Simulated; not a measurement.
# CuCl2 (I4/mmm): further runs

Runs on CuCl2. Level: PBEsol. Tasks: single point.

Program: an electronic-structure code. These are calculated values, not measurements. Logs are shortened: lines on timing, memory, paths and dates and some standing lists are left out, and cuts for length are marked.

### Step 1. The structure

The structure is tetragonal, space group I4/mmm (No. 139). Conventional cell: a = 4.510 Å, b = 4.510 Å, c = 13.720 Å, α = 90.00°, β = 90.00°, γ = 90.00°. Cu (site symmetry 4/mmm) is surrounded by 4 Cl at 2.25 Å. Cl (site symmetry mmm) is surrounded by 2 Cu at 2.25 Å.

Measurements of this composition are mostly on another form, of space group No. 12.

### Step 2. Single point, PBEsol, 43.71 Å³/atom (volume scaled by 0.94)

File input.yaml:

```yaml
crystal:
  lattice:
    - [-2.2088285535, 2.2088285535, 6.7198656859]
    - [2.2088285535, -2.2088285535, 6.7198656859]
    - [2.2088285535, 2.2088285535, -6.7198656859]
  atoms:
    - { symbol: Cu, position: [0.0, 0.0, 0.0] }
    - { symbol: Cl, position: [0.0, 0.5, 0.5] }
    - { symbol: Cl, position: [0.5, 0.0, 0.5] }
kpoints:
  mp_grid: { grid: [8, 8, 8] }
scf:
  occupations: { method: fermi_dirac, width: 0.05 }
hamiltonian:
  xc: pbesol
  pseudopotentials: { kind: all_electron, lapw: { basis_error: 0.001 } }
output:
  forces: true
  stress: true
  eigenvalues: true
```

Potentials or basis: all-electron LAPW, scalar-relativistic.

Run with:

```sh
$ dft run input.yaml --threads 2 --pin off --max-ram 8192MiB --backend cpu --events-out ev --progress --plain --runs-dir out
```

The program printed:

```text
Warning: RAYON_NUM_THREADS=2 ignored (pool sized by the plan → 2); use --threads N
LAPW: plane waves up to 9.226 Å⁻¹, error target 1.0e-3 eV per atom; small_component_spin mean_spin; Cl in spheres of 0.982 Å, 15 of its electrons in bands, Dirac shells []; Cu in spheres of 1.227 Å, 19 of its electrons in bands, Dirac shells [] (how accurate: hamiltonian.pseudopotentials.lapw.basis_error, Limitations)
Engine: dft, aarch64-unknown-linux-gnu
Pseudopotentials: kind: all_electron
Pseudopotential: Cu, LAPW, valence charge 19, lapw/all_electron/scalar/gaussian/Cu, Koelling and Harmon's equation, gaussian nucleus
Pseudopotential: Cl, LAPW, valence charge 15, lapw/all_electron/scalar/gaussian/Cl, Koelling and Harmon's equation, gaussian nucleus
Functional definition: PBEsol
  exchange = pbesol_x
  correlation = pbesol_c
Crystal: 3 atoms, lattice volume = 131.143 Å³
Basis set: ecut = 324.27052911489636 eV, 1767 PW (Γ), FFT grids on a1+a3, a2+a3, a3, exchange–correlation at level 2
Bands: 30, of which v1, the nominal top of the filled ones, is band 25 counted from 1 (24 counted from 0)
Symmetry: 16 space group operations
Space group: I4/mmm (ITA 139), of the structure as read, at distance tolerance 5.1e-5 Å
k-points: 59 of 512
Non-local potential: Cu, projectors of the file, none
Non-local potential: Cl, projectors of the file, none
Initial density: superposition of atomic densities (chi_scale 0.1, normalization cell, long waves kept (reshape's long-wave potential 0.02 eV rms))
Initial wavefunctions: plane waves of lowest kinetic energy (no species holds an atomic orbital)
Functional: x = pbesol(κ = 0.804, μ = 0.12345679012345678), c = pbesol(β = 0.046)
iter 1 solved again at ethr=7.41e-3 eV; its pass at ethr=1.00e-1 eV (dr2=3.63e0 eV) is discarded
SCF iter   1: F=—  HF=-70079.695887 eV  |F-HF|=—  |Δ(HF+E_count)|=         —  Δρ=3.78e-2  dr2=3.63e0  ethr=7.41e-3  ⟨swp⟩=2.1  Hψ=11871  notcnv=0
preconditioner: auto → LDOS  [metal: Δε(μ)=0.041 eV  Ē_g=10.636 eV  σ=0.050 eV  W_gap=0.20  n_scr=32 (ndim 8)  ℏωp=16.2 eV  f_vac=0.545  D(μ)=1.98/eV (n_scr^D=10)  β→1.0]
iter 2 solved again at ethr=7.18e-4 eV; its pass at ethr=7.41e-3 eV (dr2=3.52e-1 eV) is discarded
SCF iter   2: F=—  HF=-70077.730640 eV  |F-HF|=—  |Δ(HF+E_count)|=    1.97e0  Δρ=1.31e-2  dr2=3.51e-1  ethr=7.18e-4  ⟨swp⟩=2.5  Hψ=9056  notcnv=0
SCF iter   3: F=—  HF=-70077.597115 eV  |F-HF|=—  |Δ(HF+E_count)|=         —  Δρ=8.41e-3  dr2=1.44e-1  ethr=7.15e-4  ⟨swp⟩=3.0  Hψ=5338  notcnv=0
the basis was enlarged: its passes take 398.6 KiB over the memory plan, 2 of 2 planned eigensolver slots
SCF iter   4: F=—  HF=-70077.442298 eV  |F-HF|=—  |Δ(HF+E_count)|=   1.55e-1  Δρ=4.72e-3  dr2=4.83e-2  ethr=2.95e-4  ⟨swp⟩=3.0  Hψ=5266  notcnv=0
SCF iter   5: F=—  HF=-70077.422435 eV  |F-HF|=—  |Δ(HF+E_count)|=   1.99e-2  Δρ=1.39e-3  dr2=4.27e-3  ethr=9.86e-5  ⟨swp⟩=3.0  Hψ=5080  notcnv=0
SCF iter   6: F=—  HF=-70077.419930 eV  |F-HF|=—  |Δ(HF+E_count)|=   2.51e-3  Δρ=2.56e-4  dr2=1.24e-4  ethr=8.72e-6  ⟨swp⟩=2.4  Hψ=4957  notcnv=0
SCF iter   7: F=—  HF=-70077.419915 eV  |F-HF|=—  |Δ(HF+E_count)|=   1.47e-5  Δρ=1.44e-4  dr2=4.84e-5  ethr=2.53e-7  ⟨swp⟩=3.0  Hψ=5184  notcnv=0
SCF iter   8: F=—  HF=-70077.419903 eV  |F-HF|=—  |Δ(HF+E_count)|=   1.21e-5  Δρ=6.85e-5  dr2=1.12e-5  ethr=9.87e-8  ⟨swp⟩=2.0  Hψ=4703  notcnv=0
SCF iter   9: F=—  HF=-70077.419900 eV  |F-HF|=—  |Δ(HF+E_count)|=   3.37e-6  Δρ=1.76e-5  dr2=7.18e-7  ethr=2.28e-8  ⟨swp⟩=2.0  Hψ=4703  notcnv=0
SCF iter  10: F=-70077.419899 eV  HF=-70077.419899 eV  |F-HF|=9.68e-9  |Δ(HF+E_count)|=   2.23e-7  Δρ=1.37e-6  dr2=4.22e-9  ethr=1.47e-9  ⟨swp⟩=2.3  Hψ=4719  notcnv=0
SCF 1 converged in 10 iterations: F = -70077.419899 eV  dr2 = 4.22e-9
SCF converged after 10 iterations
Free energy (F): -70077.419899 eV
Harris-Foulkes:  -70077.419899 eV  (|F-HF|=9.68e-9)
Internal energy: -70077.404153 eV  (E = F + TS)
E sigma→0 (E₀):  -70077.412026 eV
Entropy (-TS):   -0.015747 eV (-5.249 meV/atom)
Fermi energy:    -1.258676 eV
--- Per-component energies (eV) ---
  E_band       = -3987.681914
  E_kinetic    = 70972.164644
  E_xc         = -3298.340344
  E_electrostatic = -137751.228453  (all electrons and nuclei)
  E_smearing   = -0.015747  (= −TS)
  E_closure    = 0.000000  (closes the sum)
  E_atoms      = -70068.325748  (free atoms, spherical and without spin; not in F)
  Σ components = -70077.419899   (vs F -70077.419899, Δ=0.00e0)
  Basis errors (estimates in eV, not in F): energy 5.3e-4 per atom: plane waves 5.0e-4 (3.1e-4 summed), levels above the bands 2.0e-83, relativity 3.2e-8, radial functions 2.5e-5, core shells 7.8e-10; eigenvalues (radial functions only) 4.1e-6; not estimated: angular momenta, meshes, grids; target (lapw.basis_error) 1.0e-3; muffin-tin radii Cl 0.982 Å, Cu 1.227 Å
--- Forces (eV/Å), atoms counted from 1 ---
  atom   1  Cu     0.00000000     0.00000000     0.00000000
  atom   2  Cl     0.00000000    -0.00000000    -0.00000000
  atom   3  Cl     0.00000000     0.00000000    -0.00000000
  max |Σ_I F_I| component: 5.50e-30 eV/Å
--- Stress (GPa, compression-positive) ---
        0.877968       0.000000      -0.000000
        0.000000       0.877968       0.000000
       -0.000000       0.000000      -0.009969
  P = ⅓ Tr σ = 0.5820 GPa (5.820 kbar)
--- Band table (eV; the first three rows and the last of 59) ---
  k-point 0: bands = ["-246.0283", "-246.0283", "-185.3699", "-185.3699", "-185.1864", "-185.1864", "-185.1658", "-185.1658", "-112.6434", "-70.3570", "-70.3570", "-69.8465", "-16.1898", "-14.8741", "-5.3995", "-5.3995", "-3.8702", "-3.4221", "-3.0224", "-2.9805", "-2.9805", "-2.7514", "-2.3452", "-1.9922", "-1.9922", "1.9798", "4.4707", "6.8141", "7.6105", "8.8515"]
  k-point 1: bands = ["-246.0283", "-246.0283", "-185.3699", "-185.3699", "-185.1864", "-185.1864", "-185.1658", "-185.1658", "-112.6434", "-70.3570", "-70.3570", "-69.8465", "-16.0822", "-14.9469", "-5.7592", "-5.4608", "-3.9122", "-3.7370", "-3.2395", "-2.8191", "-2.7953", "-2.7096", "-2.1875", "-2.1345", "-1.6306", "2.6619", "4.7525", "6.3103", "8.0626", "8.2957"]
  k-point 2: bands = ["-246.0283", "-246.0283", "-185.3699", "-185.3699", "-185.1864", "-185.1864", "-185.1658", "-185.1658", "-112.6434", "-70.3570", "-70.3570", "-69.8465", "-15.8008", "-15.1140", "-6.5611", "-5.6352", "-4.5942", "-3.9729", "-3.6297", "-2.5954", "-2.3503", "-2.2530", "-2.1451", "-1.8578", "-0.7769", "4.0874", "5.2213", "5.6198", "7.8167", "8.7240"]
  k-point 58: bands = ["-246.0283", "-246.0283", "-185.3699", "-185.3699", "-185.1864", "-185.1864", "-185.1658", "-185.1658", "-112.6434", "-70.3570", "-70.3570", "-69.8465", "-16.1897", "-14.8742", "-5.3998", "-5.3998", "-3.8913", "-3.4221", "-3.0224", "-2.9803", "-2.9803", "-2.7478", "-2.3420", "-1.9922", "-1.9922", "2.0585", "4.8937", "5.9983", "8.3311", "8.8129"]
```

It took 37 s on 2 threads of Arm Neoverse V1, shared host; peak memory 0.76 GiB.

Results:

| Quantity | Value |
| --- | --- |
| Free energy | -70077.4199 eV |
| Pressure | 0.6 GPa |
| Band gap on the k mesh | none (metal or under the smearing width) |

Caveat: an odd number of electrons without spin polarisation forces a metal; a magnetic or distorted state may lie lower; the run has no spin polarisation; semilocal functionals often make such compounds metallic where correlation or magnetic order opens a gap, which also shifts bond lengths.

### Step 3. Single point, PBEsol, 44.64 Å³/atom (volume scaled by 0.96)

input.yaml, as its differences from that of step 2:

```diff
@@ -2,5 +2,5 @@
   lattice:
-    - [-2.2088285535, 2.2088285535, 6.7198656859]
-    - [2.2088285535, -2.2088285535, 6.7198656859]
-    - [2.2088285535, 2.2088285535, -6.7198656859]
+    - [-2.2243841967, 2.2243841967, 6.7671902429]
+    - [2.2243841967, -2.2243841967, 6.7671902429]
+    - [2.2243841967, 2.2243841967, -6.7671902429]
   atoms:
```

Potentials or basis: all-electron LAPW, scalar-relativistic.

Run with:

```sh
$ dft run input.yaml --threads 2 --pin off --max-ram 8192MiB --backend cpu --events-out ev --progress --plain --runs-dir out
```

Run time: 37 s. Hardware: 2 threads of Arm Neoverse V1, shared host; peak memory 0.76 GiB.

Results (log left out):

- Free energy: -70077.4251 eV
- Pressure: 0.0 GPa
- Band gap on the k mesh: none (metal or under the smearing width)

Caveat: an odd number of electrons without spin polarisation forces a metal; a magnetic or distorted state may lie lower; the run has no spin polarisation; semilocal functionals often make such compounds metallic where correlation or magnetic order opens a gap, which also shifts bond lengths.

### Step 4. Single point, PBEsol, 45.57 Å³/atom (volume scaled by 0.98)

input.yaml, as its differences from that of step 3:

```diff
@@ -2,5 +2,5 @@
   lattice:
-    - [-2.2243841967, 2.2243841967, 6.7671902429]
-    - [2.2243841967, -2.2243841967, 6.7671902429]
-    - [2.2243841967, 2.2243841967, -6.7671902429]
+    - [-2.2397252621, 2.2397252621, 6.8138619953]
+    - [2.2397252621, -2.2397252621, 6.8138619953]
+    - [2.2397252621, 2.2397252621, -6.8138619953]
   atoms:
```

Run with:

```sh
$ dft run input.yaml --threads 2 --pin off --max-ram 8192MiB --backend cpu --events-out ev --progress --plain --runs-dir out
```

It took 38 s on 2 threads of Arm Neoverse V1, shared host; peak memory 0.76 GiB.

The run converged. Its results:

| Quantity | Value |
| --- | --- |
| Free energy | -70077.4211 eV |
| Pressure | -0.5 GPa |
| Band gap on the k mesh | none (metal or under the smearing width) |

Caveat: an odd number of electrons without spin polarisation forces a metal; a magnetic or distorted state may lie lower; the run has no spin polarisation; semilocal functionals often make such compounds metallic where correlation or magnetic order opens a gap, which also shifts bond lengths.

### Step 5. Single point, PBEsol, 46.50 Å³/atom

input.yaml, as its differences from that of step 4:

```diff
@@ -2,5 +2,5 @@
   lattice:
-    - [-2.2397252621, 2.2397252621, 6.8138619953]
-    - [2.2397252621, -2.2397252621, 6.8138619953]
-    - [2.2397252621, 2.2397252621, -6.8138619953]
+    - [-2.254859, 2.254859, 6.859903]
+    - [2.254859, -2.254859, 6.859903]
+    - [2.254859, 2.254859, -6.859903]
   atoms:
```

Run with:

```sh
$ dft run input.yaml --threads 2 --pin off --max-ram 8192MiB --backend cpu --events-out ev --progress --plain --runs-dir out
```

Run time: 36 s. Hardware: 2 threads of Arm Neoverse V1, shared host; peak memory 0.75 GiB.

The run converged. Its results:

```
Free energy            : -70077.4090 eV
Pressure               : -0.9 GPa
Band gap on the k mesh : none (metal or under the smearing width)
```

Caveat: an odd number of electrons without spin polarisation forces a metal; a magnetic or distorted state may lie lower; the run has no spin polarisation; semilocal functionals often make such compounds metallic where correlation or magnetic order opens a gap, which also shifts bond lengths.

### Step 6. Single point, PBEsol, 47.43 Å³/atom (volume scaled by 1.02)

input.yaml, as its differences from that of step 5:

```diff
@@ -2,5 +2,5 @@
   lattice:
-    - [-2.254859, 2.254859, 6.859903]
-    - [2.254859, -2.254859, 6.859903]
-    - [2.254859, 2.254859, -6.859903]
+    - [-2.2697922763, 2.2697922763, 6.9053341452]
+    - [2.2697922763, -2.2697922763, 6.9053341452]
+    - [2.2697922763, 2.2697922763, -6.9053341452]
   atoms:
```

Potentials or basis: all-electron LAPW, scalar-relativistic.

Run with:

```sh
$ dft run input.yaml --threads 2 --pin off --max-ram 8192MiB --backend cpu --events-out ev --progress --plain --runs-dir out
```

It took 36 s on 2 threads of Arm Neoverse V1, shared host; peak memory 0.75 GiB.

The run converged. Its results:

```yaml
Free_energy: -70077.3898 eV
Pressure: -1.3 GPa
Band_gap_on_the_k_mesh: none (metal or under the smearing width)
```

Caveat: an odd number of electrons without spin polarisation forces a metal; a magnetic or distorted state may lie lower; the run has no spin polarisation; semilocal functionals often make such compounds metallic where correlation or magnetic order opens a gap, which also shifts bond lengths.

### Step 7. Single point, PBEsol, 48.36 Å³/atom (volume scaled by 1.04)

input.yaml, as its differences from that of step 6:

```diff
@@ -2,5 +2,5 @@
   lattice:
-    - [-2.2697922763, 2.2697922763, 6.9053341452]
-    - [2.2697922763, -2.2697922763, 6.9053341452]
-    - [2.2697922763, 2.2697922763, -6.9053341452]
+    - [-2.2845316001, 2.2845316001, 6.9501752337]
+    - [2.2845316001, -2.2845316001, 6.9501752337]
+    - [2.2845316001, 2.2845316001, -6.9501752337]
   atoms:
```

Run with:

```sh
$ dft run input.yaml --threads 2 --pin off --max-ram 8192MiB --backend cpu --events-out ev --progress --plain --runs-dir out
```

Wall time 35 s (2 threads of Arm Neoverse V1, shared host); peak memory 0.75 GiB.

The run converged. Its results:

* Free energy: -70077.3642 eV
* Pressure: -1.6 GPa
* Band gap on the k mesh: none (metal or under the smearing width)

Caveat: an odd number of electrons without spin polarisation forces a metal; a magnetic or distorted state may lie lower; the run has no spin polarisation; semilocal functionals often make such compounds metallic where correlation or magnetic order opens a gap, which also shifts bond lengths.

### Step 8. Single point, PBEsol, 49.29 Å³/atom (volume scaled by 1.06)

input.yaml, as its differences from that of step 7:

```diff
@@ -2,5 +2,5 @@
   lattice:
-    - [-2.2845316001, 2.2845316001, 6.9501752337]
-    - [2.2845316001, -2.2845316001, 6.9501752337]
-    - [2.2845316001, 2.2845316001, -6.9501752337]
+    - [-2.2990831492, 2.2990831492, 6.9944450594]
+    - [2.2990831492, -2.2990831492, 6.9944450594]
+    - [2.2990831492, 2.2990831492, -6.9944450594]
   atoms:
```

Run with:

```sh
$ dft run input.yaml --threads 2 --pin off --max-ram 8192MiB --backend cpu --events-out ev --progress --plain --runs-dir out
```

It took 35 s on 2 threads of Arm Neoverse V1, shared host; peak memory 0.75 GiB.

It converged, with:

- Free energy: -70077.3330 eV
- Pressure: -1.9 GPa
- Band gap on the k mesh: none (metal or under the smearing width)

Caveat: an odd number of electrons without spin polarisation forces a metal; a magnetic or distorted state may lie lower; the run has no spin polarisation; semilocal functionals often make such compounds metallic where correlation or magnetic order opens a gap, which also shifts bond lengths.

### Step 9. For comparison

An earlier run on the cell as given: functional PBEsol; potentials or basis all-electron LAPW, scalar-relativistic; cutoff 310 eV (chosen from the basis error); basis error allowed 0.001 eV/atom; k mesh 8 × 8 × 8; occupations fermi-dirac, width 0.05 eV; no spin polarisation.

- Pressure: -0.9 GPa
- Band gap on the k mesh: none (metal or under the smearing width)
- Loewdin charges: Cu +0.89; Cl -0.37 e
